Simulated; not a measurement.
# SbIrS: a trial structure relaxed, part 2 of 2

Aim: relax SbIrS from this start, structure listed in a database for this formula (P2_13, No. 198), and see where it ends.

DFT PBEsol, scalar-relativistic, plane waves, PAW. The steps go on from the part before.

## (4) Changing settings: occupations.method methfessel_paxton, occupations.width 0.05

input.yaml reads:

```yaml
crystal:
  lattice:
    - [6.0231997191, 0.0, 0.0]
    - [0.0, 6.0231997191, 0.0]
    - [0.0, 0.0, 6.0231997191]
  atoms:
    - { symbol: Sb, position: [0.3760985248, 0.3760985248, 0.3760985248] }
    - { symbol: Sb, position: [0.1239014752, 0.6239014752, 0.8760985248] }
    - { symbol: Sb, position: [0.8760985248, 0.1239014752, 0.6239014752] }
    - { symbol: Sb, position: [0.6239014752, 0.8760985248, 0.1239014752] }
    - { symbol: Ir, position: [0.9844624676, 0.5155375324, 0.4844624676] }
    - { symbol: Ir, position: [0.5155375324, 0.4844624676, 0.9844624676] }
    - { symbol: Ir, position: [0.4844624676, 0.9844624676, 0.5155375324] }
    - { symbol: Ir, position: [0.0155375324, 0.0155375324, 0.0155375324] }
    - { symbol: S, position: [0.383156632, 0.116843368, 0.883156632] }
    - { symbol: S, position: [0.116843368, 0.883156632, 0.383156632] }
    - { symbol: S, position: [0.883156632, 0.383156632, 0.116843368] }
    - { symbol: S, position: [0.616843368, 0.616843368, 0.616843368] }
basis:
  ecutwfc: 420
kpoints:
  mp_grid: { grid: [6, 6, 6] }
hamiltonian:
  xc: pbesol
scf:
  occupations: { method: methfessel_paxton, width: 0.05 }
output:
  forces: true
  eigenvalues: true
  stress: true
```

On the command line:

```sh
> dft run input.yaml --threads 1 --pin off --max-ram 2560MiB --backend cpu --events-out ev --progress --plain --runs-dir out
```

The program printed (excerpt; [...] marks lines left out):

```text
Warning: RAYON_NUM_THREADS=1 ignored (pool sized by the plan → 1); use --threads N
[...]
Pseudopotentials: kind: paw
Pseudopotential: Sb, paw, valence charge 15, recommended cutoff 420 eV (normal), Sb.paw
Pseudopotential: Ir, paw, valence charge 17, recommended cutoff 420 eV (normal), Ir.paw
Pseudopotential: S, paw, valence charge 6, recommended cutoff 420 eV (normal), S.paw
Functional definition: PBEsol
[...]
Crystal: 12 atoms, lattice volume = 218.515 Å³
Basis set: ecut = 420 eV, 4337 PW (Γ), exchange–correlation on 90×90×90 points (8 copies of the dense FFT grid, shifted against one another)
Bands: 92, of which v1, the nominal top of the filled ones, is band 76 counted from 1 (75 counted from 0)
Symmetry: 12 space group operations
Space group: P213 (ITA 198), of the structure as read, at distance tolerance 6.0e-5 Å
k-points: 24 of 216 (time reversal used)
[...]
Fermi energy:    15.009686 eV
Step filling:    the computed levels leave a gap of 1.3013 eV = 26.0 smearing widths at the electron count; against every level under it full and every level over it empty, smearing changes F+E_penalty+E_count by +1.29e-74 meV and its σ→0 estimate by -1.08e-72 meV
[...]
--- Forces (eV/Å), atoms counted from 1 ---
  atom   1  Sb    -0.00662458    -0.00662458    -0.00662458
  atom   2  Sb     0.00662458     0.00662458    -0.00662458
  atom   3  Sb    -0.00662458     0.00662458     0.00662458
  atom   4  Sb     0.00662458    -0.00662458     0.00662458
  atom   5  Ir     0.00154241    -0.00154241     0.00154241
  atom   6  Ir    -0.00154241     0.00154241     0.00154241
  atom   7  Ir     0.00154241     0.00154241    -0.00154241
  atom   8  Ir    -0.00154241    -0.00154241    -0.00154241
[...]
--- Stress (GPa, compression-positive) ---
        0.032529      -0.000000       0.000000
       -0.000000       0.032529       0.000000
        0.000000       0.000000       0.032529
  P = ⅓ Tr σ = 0.0325 GPa (0.325 kbar)
--- Band table (eV; the first three rows and the last of 24) ---
[...]
```

It took 44 s on 1 thread of Arm Neoverse V1, shared host; peak memory 0.65 GiB.

| run | ending | energy change | pressure (GPa) | gap (eV) | force (eV/Å) | cycles | time |
| --- | --- | --- | --- | --- | --- | --- | --- |
| step 3 | converged | 0 | 0.0 | 1.30 | 0.01 | - | 7 min |
| variant | converged | 0.0 meV/atom (σ→0) | 0.0 | 1.30 | 0.01 | 6 | 44 s |

The changed input (smearing) leaves the energy the same to the digits printed.

## (5) Results

This closing draws on all 2 parts. Changes of volume or cell count from the first structure of part 1.

Formation energies count from the elements, computed with the same settings in runs not shown here.

```
                          quantity                                                                      value
                              cell  a = 6.023 Å, b = 6.023 Å, c = 6.023 Å, α = 90.00°, β = 90.00°, γ = 90.00°
                       space group                                                            P2_13 (No. 198)
                            volume                                                              18.21 Å³/atom
                   gap on the mesh                                                                    1.30 eV
formation energy from the elements                                                             -0.539 eV/atom
```

What this shows: The space group stayed P2_13, and from the first guess the volume went from 18.68 to 18.21 Å³/atom. With -0.54 eV/atom it lies under the elements, which doesn't yet make it stable against other compounds of them. Spin-orbit coupling is left out, which matters for the bands of Ir, Sb.

The gaps are Kohn-Sham values of a semilocal functional, not quasiparticle or optical gaps. Such gaps usually fall short of the measured ones; spin-orbit coupling, left out here, narrows gaps with Sb, so the two errors partly cancel.
